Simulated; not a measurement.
Runs of the program on ZnO (zincite). The structure is hexagonal, space group P6_3mc (No. 186). The conventional cell has a = 3.249 Å, b = 3.249 Å, c = 5.206 Å, α = 90.00°, β = 90.00°, γ = 120.00°. Zn (site symmetry 3m) is surrounded by 4 O at 1.97 to 1.98 Å. O (site symmetry 3m) has 4 Zn at 1.97 to 1.98 Å as nearest neighbours.

```tsv
task	level	cell	cutoff (eV)	basis error allowed	gap on the mesh (eV)	pressure (GPa)	largest force (eV/Å)
band structure	r2SCAN	as given	397	0.002 eV/atom	1.26	(b)	0.07
band structure	PBEsol	as given	397	0.002 eV/atom	(a)	-1.5	0.06
single point	PBE	atoms moved at random, drawn with an rms of 0.05 Å	456	0.001 eV/atom	0.79	5.3	1.00
band structure	PBE	as given	397	0.002 eV/atom	0.82	4.8	0.07
```

Alike in all rows: potentials or basis all-electron LAPW, scalar-relativistic; no spin polarisation; k mesh 9 × 9 × 5; smearing fermi-dirac 0.05 eV.

Q: Estimate the missing entries.

A: (a) 0.72; (b) -1.1.

Time and hardware: 4 timed runs behind this (inputs of 4 atoms) needed 31 s to 3.2 min of wall time each, on 2 threads of AMD EPYC 7R43 (Zen 3) or Arm Neoverse V2. The hosts were shared, and the program was a development build.
